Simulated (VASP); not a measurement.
# BeH2O2 (Behoite (deuterated)) (P2_12_12_1) in VASP: notebook, part 2 of 2

VASP 6.6.1. The steps go on from the part before.

### Step 3. Electric field gradients, r2SCAN

The input, POSCAR:

```
BeH2O2
1.0
    4.5259000000      0.0000000000      0.0000000000
    0.0000000000      4.6314000000      0.0000000000
    0.0000000000      0.0000000000      7.0193000000
Be H O
4 8 8
Direct
    0.0427943412      0.6921049743      0.6261501088
    0.4572056588      0.3078950257      0.1261501088
    0.5427943412      0.8078950257      0.3738498912
    0.9572056588      0.1921049743      0.8738498912
    0.2756777679      0.0896122839      0.5794194786
    0.2243222321      0.9103877161      0.0794194786
    0.7756777679      0.4103877161      0.4205805214
    0.7243222321      0.5896122839      0.9205805214
    0.3536103534      0.4100441248      0.7848927947
    0.1463896466      0.5899558752      0.2848927947
    0.8536103534      0.0899558752      0.2151072053
    0.6463896466      0.9100441248      0.7151072053
    0.1712551657      0.1143027483      0.0568879477
    0.3287448343      0.8856972517      0.5568879477
    0.6712551657      0.3856972517      0.9431120523
    0.8287448343      0.6143027483      0.4431120523
    0.1562945621      0.3934404748      0.7253640975
    0.3437054379      0.6065595252      0.2253640975
    0.6562945621      0.1065595252      0.2746359025
    0.8437054379      0.8934404748      0.7746359025
```

The input, INCAR.step1:

```
SYSTEM = BeH2O2
PREC = Accurate ; ENCUT = 520
ISMEAR = -1 ; SIGMA = 0.02
LREAL = Auto ; LASPH = .TRUE.
NELM = 100 ; NBANDS = 48
GGA = PE ; ALGO = Normal
EDIFF = 1E-4 ; LWAVE = .TRUE.
LCHARG = .FALSE.
```

The input, INCAR.step2:

```
SYSTEM = BeH2O2
PREC = Accurate ; ENCUT = 520
EDIFF = 1E-8 ; ISMEAR = -1
SIGMA = 0.02 ; LREAL = Auto
LASPH = .TRUE. ; NELM = 100
ALGO = Normal ; ISIF = 2
LWAVE = .FALSE. ; LCHARG = .FALSE.
METAGGA = R2SCAN ; LMIXTAU = .TRUE.
LEFG = .TRUE. ; NBANDS = 48
ISTART = 1
```

The input, KPOINTS:

```
Automatic mesh
0
G
  5 5 4
  0 0 0
```

Potentials or basis: VASP PAW PBE potentials, release 64 (Be, H, O).

Run with:

```sh
cat potpaw_PBE.64/Be/POTCAR potpaw_PBE.64/H/POTCAR potpaw_PBE.64/O/POTCAR > POTCAR
cp INCAR.step1 INCAR
mpirun -np 1 vasp_std > vasp.out
cp INCAR.step2 INCAR
mpirun -np 1 vasp_std > vasp.out
```

OUTCAR:

```text
SYSTEM = BeH2O2
   PREC = Accurate
   ENCUT = 520
   EDIFF = 1E-8
   ISMEAR = -1
   LREAL = Auto
   LASPH = .TRUE.
   NELM = 100
   ISIF = 2
   METAGGA = R2SCAN
   ISTART = 1

 ion  position               nearest neighbor table
   1  0.043  0.692  0.626-  17 1.63  14 1.65  16 1.65  20 1.66
   2  0.457  0.308  0.126-  18 1.63  13 1.65  15 1.65  19 1.66
   3  0.543  0.808  0.374-  19 1.63  16 1.65  14 1.65  18 1.66
   4  0.957  0.192  0.874-  20 1.63  15 1.65  13 1.65  17 1.66
   5  0.276  0.090  0.579-  14 0.99
   6  0.224  0.910  0.079-  13 0.99
   7  0.776  0.410  0.421-  16 0.99
   8  0.724  0.590  0.921-  15 0.99
   9  0.354  0.410  0.785-  17 0.99
  10  0.146  0.590  0.285-  18 0.99
  11  0.854  0.090  0.215-  19 0.99
  12  0.646  0.910  0.715-  20 0.99
  13  0.171  0.114  0.057-   6 0.99   2 1.65   4 1.65
  14  0.329  0.886  0.557-   5 0.99   1 1.65   3 1.65
  15  0.671  0.386  0.943-   8 0.99   4 1.65   2 1.65
  16  0.829  0.614  0.443-   7 0.99   3 1.65   1 1.65
  17  0.156  0.393  0.725-   9 0.99   1 1.63   4 1.66
  18  0.344  0.607  0.225-  10 0.99   2 1.63   3 1.66
  19  0.656  0.107  0.275-  11 0.99   3 1.63   2 1.66
  20  0.844  0.893  0.775-  12 0.99   4 1.63   1 1.66

  LATTYP: Found a simple orthorhombic cell.
 ALAT       =     4.5259000000
 B/A-ratio  =     1.0233102808
 C/A-ratio  =     1.5509180494

  Lattice vectors:

 A1 = (   4.5259000000,   0.0000000000,   0.0000000000)
 A2 = (   0.0000000000,   4.6314000000,   0.0000000000)
 A3 = (   0.0000000000,   0.0000000000,   7.0193000000)

[... 1360 lines left out ...]
  external PRESSURE =     -28.3449360 kB  Pullay stress =       0.0000000 kB

 VOLUME and BASIS-vectors are now :
 -----------------------------------------------------------------------------
  energy-cutoff  :      520.00
  volume of cell :      147.13
      direct lattice vectors                 reciprocal lattice vectors
     4.525900000  0.000000000  0.000000000     0.220950529  0.000000000  0.000000000
     0.000000000  4.631400000  0.000000000     0.000000000  0.215917433  0.000000000
     0.000000000  0.000000000  7.019300000     0.000000000  0.000000000  0.142464348

 POSITION                                       TOTAL-FORCE (eV/Angst)
 -----------------------------------------------------------------------------------
      0.19368      3.20541      4.39514         0.012766     -0.028657     -0.000053
      2.06927      1.42599      0.88549        -0.012766      0.028657     -0.000053
      2.45663      3.74169      2.62416         0.012766      0.028657      0.000053
      4.33222      0.88971      6.13381        -0.012766     -0.028657      0.000053
      1.24769      0.41503      4.06712         0.087023     -0.268761     -0.052387
      1.01526      4.21637      0.55747        -0.087023      0.268761     -0.052387
[... 12 lines left out ...]
      2.97032      0.49352      1.92775         0.203833     -0.080707     -0.176061
      3.81853      4.13788      5.43740        -0.203833      0.080707     -0.176061
 -----------------------------------------------------------------------------------
    total drift:                               -0.000000      0.000000      0.000000

  FREE ENERGIE OF THE ION-ELECTRON SYSTEM (eV)
  ---------------------------------------------------
  free  energy   TOTEN  =      -129.3839979607 eV

  energy  without entropy=     -129.3839979607  energy(sigma->0) =     -129.38399796

 Electric field gradients (V/A^2)
---------------------------------------------------------------------
 ion       V_xx      V_yy      V_zz      V_xy      V_xz      V_yz
---------------------------------------------------------------------
   1      -0.093    -0.670     0.763     0.096    -0.385     0.464
   2      -0.093    -0.670     0.763     0.096     0.385    -0.464
   3      -0.093    -0.670     0.763    -0.096     0.385     0.464
   4      -0.093    -0.670     0.763    -0.096    -0.385    -0.464
   5     -13.582    29.786   -16.205   -10.696    -2.250     6.391
   6     -13.582    29.786   -16.205   -10.696     2.250    -6.391
[... 12 lines left out ...]
  19      77.338   -43.843   -33.495   -15.493   -55.086   -15.786
  20      77.338   -43.843   -33.495   -15.493    55.086    15.786
---------------------------------------------------------------------

 Electric field gradients after diagonalization (V/A^2)
 (convention: |V_zz| > |V_xx| > |V_yy|)
----------------------------------------------------------------------
 ion       V_xx      V_yy      V_zz     asymmetry (V_yy - V_xx)/ V_zz
----------------------------------------------------------------------
   1      -0.865    -0.144     1.008       0.715
   2      -0.865    -0.144     1.008       0.715
   3      -0.865    -0.144     1.008       0.715
   4      -0.865    -0.144     1.008       0.715
   5     -17.500   -15.699    33.199       0.054
   6     -17.500   -15.699    33.199       0.054
[... 12 lines left out ...]
  19     -71.588   -28.958   100.546       0.424
  20     -71.588   -28.958   100.546       0.424
----------------------------------------------------------------------

           NMR quadrupolar parameters

 Cq : quadrupolar parameter    Cq=e*Q*V_zz/h
 eta: asymmetry parameters     (V_yy - V_xx)/ V_zz
 Q  : nuclear electric quadrupole moment in mb (millibarn)
----------------------------------------------------------------------
 ion       Cq(MHz)       eta       Q (mb)
----------------------------------------------------------------------
   1       0.002       0.715       1.000
   2       0.002       0.715       1.000
   3       0.002       0.715       1.000
   4       0.002       0.715       1.000
   5       0.080       0.054       1.000
   6       0.080       0.054       1.000
[... 12 lines left out ...]
  19       0.243       0.424       1.000
  20       0.243       0.424       1.000
----------------------------------------------------------------------
```

OUTCAR.step1:

```text
SYSTEM = BeH2O2
   PREC = Accurate
   ENCUT = 520
   ISMEAR = -1
   LREAL = Auto
   LASPH = .TRUE.
[... 1415 lines left out ...]
      1.01526      4.21637      0.55747         0.015491     -0.099489      0.019108
[... 12 lines left out ...]
      2.97032      0.49352      1.92775        -0.058788      0.009118      0.023373
      3.81853      4.13788      5.43740         0.058788     -0.009118      0.023373
 -----------------------------------------------------------------------------------
    total drift:                               -0.000000      0.000000      0.000000

  FREE ENERGIE OF THE ION-ELECTRON SYSTEM (eV)
  ---------------------------------------------------
  free  energy   TOTEN  =      -116.3278735613 eV

  energy  without entropy=     -116.3278735613  energy(sigma->0) =     -116.32787356
```

Wall time 16 min (1 thread of Intel Xeon Platinum 8375C at 2.90GHz (Ice Lake), shared host); peak memory 0.34 GiB.

What came out:

| Property | Result |
| --- | --- |
| Free energy | -129.3840 eV |
| Pressure | -2.8 GPa |
| Largest force | 0.294 eV/Å |
| Band gap on the k mesh | 6.24 eV, direct |

Forces in eV/Å, atoms in the order of the input:
```
Be   0.013 -0.029  0.000
Be  -0.013  0.029  0.000
Be   0.013  0.029  0.000
Be  -0.013 -0.029  0.000
H    0.087 -0.269 -0.052
H   -0.087  0.269 -0.052
H    0.087  0.269  0.052
H   -0.087 -0.269  0.052
H   -0.255 -0.028 -0.144
H    0.255  0.028 -0.144
H   -0.255  0.028  0.144
H    0.255 -0.028  0.144
O    0.122 -0.233 -0.007
O   -0.122  0.233 -0.007
O    0.122  0.233  0.007
O   -0.122 -0.233  0.007
O    0.204  0.081  0.176
O   -0.204 -0.081  0.176
O    0.204 -0.081 -0.176
O   -0.204  0.081 -0.176
```

Levels at points of the mesh, in eV from the valence-band top:
| k point | band 29 | band 30 | band 31 | band 32 | band 33 | band 34 | band 35 | band 36 |
| --- | --- | --- | --- | --- | --- | --- | --- | --- |
| (0.00, 0.00, 0.00) | -0.23 | -0.21 | -0.01 | 0.00 | 6.24 | 9.33 | 9.63 | 10.01 |
| (0.00, 0.00, 0.50) | -0.29 | -0.29 | -0.16 | -0.16 | 7.44 | 7.44 | 10.32 | 10.32 |

Electric field gradients, principal values (V/Å²):
```tsv
atom	Vxx	Vyy	Vzz
1 Be	-0.144	-0.865	1.008
2 Be	-0.144	-0.865	1.008
3 Be	-0.144	-0.865	1.008
4 Be	-0.144	-0.865	1.008
5 H	-15.699	-17.500	33.199
6 H	-15.699	-17.500	33.199
7 H	-15.699	-17.500	33.199
8 H	-15.699	-17.500	33.199
9 H	-15.497	-17.071	32.568
10 H	-15.497	-17.071	32.568
11 H	-15.497	-17.071	32.568
12 H	-15.497	-17.071	32.568
13 O	-27.930	-73.311	101.240
14 O	-27.930	-73.311	101.240
15 O	-27.930	-73.311	101.240
16 O	-27.930	-73.311	101.240
17 O	-28.958	-71.588	100.546
18 O	-28.958	-71.588	100.546
19 O	-28.958	-71.588	100.546
20 O	-28.958	-71.588	100.546
```

Caveat: the PAW data sets were made with another functional, which shifts forces and pressure a little; an odd mesh through Γ misses points on the zone boundary, where band edges often lie.
